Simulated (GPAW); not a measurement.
# B2W (P6_3/mmc) in GPAW: single point with TB-mBJ

Aim: the single point of B2W with TB-mBJ.

Program: GPAW 26.7.0. These are calculated values, not measurements. Logs are shortened: lines on timing, memory, paths and dates and some standing lists are left out, and cuts for length are marked. The log counts tension as positive stress, the text compression.

### Step 1. Starting point

The structure is hexagonal, space group P6_3/mmc (No. 194). Conventional cell: a = 2.983 Å, b = 2.983 Å, c = 13.879 Å, α = 90.00°, β = 90.00°, γ = 120.00°. W (site symmetry 3m) has 10 B at 2.25 to 2.33 Å as nearest neighbours. B (site symmetry -6m2) has 3 B at 1.72 Å as nearest neighbours. Around B (site symmetry -6m2) lie 3 B at 1.72 Å. Around B (site symmetry 3m) lie 3 B at 1.85 Å.

### Step 2. Single point, TB-mBJ

The input, run.py:

```python
from ase import Atoms
from ase.dft.bandgap import bandgap
from ase.io import write
from gpaw import GPAW, PW

atoms = Atoms(['W', 'W', 'W', 'W', 'B', 'B', 'B', 'B', 'B', 'B', 'B', 'B'],
              cell=[[2.9831, 0.0, 0.0],
                    [-1.49155, 2.583440382, 0.0],
                    [0.0, 0.0, 13.879]],
              scaled_positions=[[0.6666666667, 0.3333333333, 0.86241],
                                [0.3333333333, 0.6666666667, 0.36241],
                                [0.6666666667, 0.3333333333, 0.63759],
                                [0.3333333333, 0.6666666667, 0.13759],
                                [0.0, 0.0, 0.75],
                                [0.0, 0.0, 0.25],
                                [0.6666666667, 0.3333333333, 0.25],
                                [0.3333333333, 0.6666666667, 0.75],
                                [0.6666666667, 0.3333333333, 0.0243],
                                [0.3333333333, 0.6666666667, 0.5243],
                                [0.6666666667, 0.3333333333, 0.4757],
                                [0.3333333333, 0.6666666667, 0.9757]],
              pbc=True)

calc = GPAW(mode=PW(800),
            xc='TB09',
            kpts={'size': (8, 8, 2), 'gamma': True},
            occupations={'name': 'fermi-dirac', 'width': 0.05},
            nbands=72,
            convergence={'density': 1e-05, 'energy': 1e-05},
            eigensolver='cg',
            maxiter=150,
            txt='gpaw.txt')
atoms.calc = calc
energy = atoms.get_potential_energy()
calc.write('gs.gpw')
write('result.traj', atoms)
print('Fermi level:', round(calc.get_fermi_level(), 4), 'eV')
print(f'Gap: {bandgap(calc)[0]:.4f} eV, direct: {bandgap(calc, direct=True)[0]:.4f} eV')
```

Potentials or basis: GPAW PAW data sets for LDA (gpaw-data 1.2.1), pw.

The run is started by

```console
OMP_NUM_THREADS=1 python run.py
```

gpaw.txt:

```text
___ ___ ___ _ _ _
 |   |   |_  | | | |
 | | | | | . | | | |
 |__ |  _|___|_____|  26.7.0
 |___|_|

Input parameters:
  convergence: {density: 1e-05,
                energy: 1e-05}
  eigensolver: cg
  kpts: {gamma: True,
         size: (8, 8, 2)}
  maxiter: 150
  mode: {ecut: 800.0,
         name: pw}
  nbands: 72
  occupations: {name: fermi-dirac,
                width: 0.05}
  xc: TB09

System changes: positions, numbers, cell, pbc, initial_charges, initial_magmoms

Initialize ...

species:
  W:
    name:    Tungsten
    Z:       74.0
    valence: 14
    core:    60
    charge:  0.0  # [|e|]
    compensation charges:
      type: gauss
      rc: 0.40  # [Å]
      lmax: 2
    cutoffs:
      filter: 2.36  # [Å]
      core: 3.02  # [Å]
    projectors
    | kind |    occ | energy [eV] | rcut [Å] |
    |------|--------|-------------|----------|
    |   5s |  2.000 |     -79.053 |    1.344 |
    |   6s |  2.000 |      -5.886 |    1.344 |
    |   5p |  6.000 |     -43.417 |    1.355 |
    |   6p |  0.000 |      -1.469 |    1.355 |
    |   5d |  4.000 |      -4.693 |    1.228 |
    |    d |        |      22.518 |    1.228 |

    Using partial waves for W as LCAO basis

  B:
    name:    Boron
    Z:       5.0
    valence: 3
    core:    2
    charge:  0.0  # [|e|]
    compensation charges:
      type: gauss
      rc: 0.20  # [Å]
      lmax: 2
    cutoffs:
      filter: 1.14  # [Å]
      core: 1.42  # [Å]
    projectors
    | kind |    occ | energy [eV] | rcut [Å] |
    |------|--------|-------------|----------|
    |   2s |  2.000 |      -9.383 |    0.635 |
    |   2p |  1.000 |      -3.714 |    0.635 |
    |    s |        |      17.828 |    0.635 |
    |    p |        |      23.498 |    0.635 |
    |    d |        |       0.000 |    0.635 |

    Using partial waves for B as LCAO basis

Reference energy: -1759365.339127  # eV

Spin-paired calculation

Convergence criteria:
 Maximum [total energy] change in last 3 cyles: 1e-05 eV / valence electron
 Maximum integral of absolute [dens]ity change: 1e-05 electrons / valence electron
 Maximum integral of absolute [eigenst]ate change: 4e-08 eV^2 / valence electron
 Maximum number of scf [iter]ations: 150
 (Square brackets indicate name in SCF output, whereas a 'c' in
 the SCF output indicates the quantity has converged.)

Symmetries present (total): 12

  ( 1  1  0)  ( 1  1  0)  ( 1  0  0)  ( 1  0  0)  ( 0  1  0)  ( 0  1  0)
  ( 0 -1  0)  (-1  0  0)  ( 0  1  0)  (-1 -1  0)  ( 1  0  0)  (-1 -1  0)
  ( 0  0  1)  ( 0  0 -1)  ( 0  0  1)  ( 0  0 -1)  ( 0  0 -1)  ( 0  0  1)

  ( 0 -1  0)  ( 0 -1  0)  (-1  0  0)  (-1  0  0)  (-1 -1  0)  (-1 -1  0)
  ( 1  1  0)  (-1  0  0)  ( 1  1  0)  ( 0 -1  0)  ( 1  0  0)  ( 0  1  0)
  ( 0  0 -1)  ( 0  0  1)  ( 0  0  1)  ( 0  0 -1)  ( 0  0  1)  ( 0  0 -1)

128 k-points: 8 x 8 x 2 Monkhorst-Pack grid + [1/16,1/16,1/4]
20 k-points in the irreducible part of the Brillouin zone
       k-points in crystal coordinates                weights
   0:     0.00000000    0.00000000    0.00000000          1/128
   1:     0.00000000    0.00000000    0.50000000          1/128
   2:     0.12500000    0.00000000    0.00000000          6/128
   3:     0.12500000    0.00000000    0.50000000          6/128
   4:     0.25000000   -0.12500000    0.00000000          6/128
   5:     0.25000000   -0.12500000    0.50000000          6/128
   6:     0.25000000    0.00000000    0.00000000          6/128
   7:     0.25000000    0.00000000    0.50000000          6/128
   8:     0.37500000   -0.12500000    0.00000000         12/128
   9:     0.37500000   -0.12500000    0.50000000         12/128
          ...
  19:     0.50000000    0.50000000    0.50000000          3/128

Wave functions: Plane wave expansion
  Cutoff energy: 800.000 eV
  Number of coefficients (min, max): 5429, 5520
  Pulay-stress correction: 0.000000 eV/Ang^3 (de/decut=0.000000)
  Using FFTW library
  ScaLapack parameters: grid=1x1, blocksize=None
  Wavefunction extrapolation:
    Improved wavefunction reuse through dual PAW basis

Occupation numbers: Fermi-Dirac:
  width: 0.0500  # eV

Eigensolver
   CG(niter=4, rtol=3.0e-01)

Densities:
  Coarse grid: 20*20*96 grid
  Fine grid: 40*40*192 grid
  Total Charge: 0.000000

Density mixing:
  Method: separate
  Backend: msr1
  Linear mixing parameter: 0.05
  old densities: 10
  Width of damping distribution: 1.1
  Damping of long wavelength oscillations: 20

Hamiltonian:
  XC and Coulomb potentials evaluated on a 40*40*192 grid
  Using the TB09 Exchange-Correlation functional
  External potential:
    NoExternalPotential

XC parameters: TB09 with 2 nearest neighbor stencil

Number of atoms: 12
Number of atomic orbitals: 84
Number of bands in calculation: 72
Number of valence electrons: 80
Bands to converge: occupied

... initialized

Initializing position-dependent things.

Density initialized from atomic densities
Creating initial wave functions:
  72 bands from LCAO basis set

        B

           W

        B
       B
           W
        B

           B
        W

       B   B
        W

           B

Atomic positions and initial magnetic moments

Positions:
   0 W      1.491550    0.861147   11.969388    ( 0.0000,  0.0000,  0.0000)
   1 W     -0.000000    1.722294    5.029888    ( 0.0000,  0.0000,  0.0000)
   2 W      1.491550    0.861147    8.849112    ( 0.0000,  0.0000,  0.0000)
   3 W     -0.000000    1.722294    1.909612    ( 0.0000,  0.0000,  0.0000)
   4 B      0.000000    0.000000   10.409250    ( 0.0000,  0.0000,  0.0000)
   5 B      0.000000    0.000000    3.469750    ( 0.0000,  0.0000,  0.0000)
   6 B      1.491550    0.861147    3.469750    ( 0.0000,  0.0000,  0.0000)
   7 B     -0.000000    1.722294   10.409250    ( 0.0000,  0.0000,  0.0000)
   8 B      1.491550    0.861147    0.337260    ( 0.0000,  0.0000,  0.0000)
   9 B     -0.000000    1.722294    7.276760    ( 0.0000,  0.0000,  0.0000)
  10 B      1.491550    0.861147    6.602240    ( 0.0000,  0.0000,  0.0000)
  11 B     -0.000000    1.722294   13.541740    ( 0.0000,  0.0000,  0.0000)

Unit cell:
           periodic     x           y           z      points  spacing
  1. axis:    yes    2.983100    0.000000    0.000000    20     0.1292
  2. axis:    yes   -1.491550    2.583440    0.000000    20     0.1292
  3. axis:    yes    0.000000    0.000000   13.879000    96     0.1446

  Lengths:   2.983100   2.983100  13.879000
  Angles:   90.000000  90.000000 120.000000

Effective grid spacing dv^(1/3) = 0.1407

iter:   1 34834.739938
iter:   2 34838.100821   +1.53  -1.23
iter:   3 34839.384671   +0.01  -1.16
iter:   4 34842.564610   -0.34  -1.52
iter:   5 34846.544874   -0.52  -1.47
iter:   6 34849.240007   -0.87  -1.73
iter:   7 34850.081224   -0.99  -1.87
iter:   8 34851.081294   -1.75  -1.99
iter:   9 34852.440952   -1.96  -2.05
iter:  10 34852.397991   -2.22  -2.15
iter:  11 34852.628710   -2.56  -2.14
[... 13 lines left out ...]
iter:  25 34858.220163   -5.20  -3.16
iter:  26 34858.214534   -4.79  -3.27
iter:  27 34858.237927   -4.34  -3.38
iter:  28 34858.234139   -3.64  -3.30
iter:  29 34858.231599   -3.80  -3.82
iter:  30 34858.235191   -4.59  -3.74
iter:  31 34858.233327   -5.08  -4.28
iter:  32 34858.234158   -5.32  -4.20
iter:  33 34858.233563   -5.66  -4.26
iter:  34 34858.232930   -6.25  -4.18
iter:  35 34858.232932c  -7.37  -4.10
iter:  36 34858.232920c  -7.10  -3.94
iter:  37 34858.232567c  -6.56  -4.15
iter:  38 34858.233456   -6.67  -4.02
iter:  39 34858.234257   -5.90  -4.58
iter:  40 34858.233840   -5.53  -4.50
iter:  41 34858.234255c  -5.83  -4.67
iter:  42 34858.234524c  -6.40  -4.59
iter:  43 34858.235107   -6.71  -4.70
iter:  44 34858.234965c  -7.86c -5.05c

Converged after 44 iterations.

Dipole moment: (-0.000000, -0.000000, 0.000000) |e|*Ang

Energy contributions relative to reference atoms: (reference = -1759365.339127)

Kinetic:        +83.781554
Potential:      -73.037113
External:        +0.000000
XC:            +34848.397021
Entropy (-ST):   -0.016589
Local:           -0.898203
SIC:             +0.000000
--------------------------
Free energy:   +34858.226670
Extrapolated:  +34858.234965

Showing only first 2 kpts
 Kpt  Band  Eigenvalues  Occupancy
  0    38     12.89988    2.00000
  0    39     13.24553    2.00000
  0    40     13.66334    1.99999
  0    41     13.66335    1.99999

  1    38     13.06704    2.00000
  1    39     13.06709    2.00000
  1    40     14.01470    1.99248
  1    41     14.01472    1.99247

Fermi level: 14.29365

No gap
No difference between direct/indirect transitions
Writing to gs.gpw (mode='')
```

Run time: 15 min. Hardware: 1 thread of Arm Neoverse V2, shared host; peak memory 0.58 GiB.

What came out:

```
Band gap on the k mesh : none (metal or under the smearing width)
```

Levels at points of the mesh, in eV from the Fermi level:
| k point | band 37 | band 38 | band 39 | band 40 | band 41 | band 42 | band 43 | band 44 |
| --- | --- | --- | --- | --- | --- | --- | --- | --- |
| (0.00, 0.00, 0.00) | -1.68 | -1.68 | -1.39 | -1.05 | -0.63 | -0.63 | 0.56 | 0.56 |
| (0.00, 0.00, 0.50) | -1.78 | -1.78 | -1.23 | -1.23 | -0.28 | -0.28 | -0.28 | -0.28 |
| (0.50, 0.50, 0.00) | -2.83 | -2.81 | -0.40 | 1.83 | 2.05 | 2.48 | 2.61 | 2.78 |
| (0.50, 0.50, 0.50) | -2.90 | -2.89 | 0.52 | 0.52 | 2.17 | 2.17 | 2.78 | 2.78 |

Caveat: a model potential gives levels but no total energy. Spin-orbit coupling is left out, which matters for the levels of W.
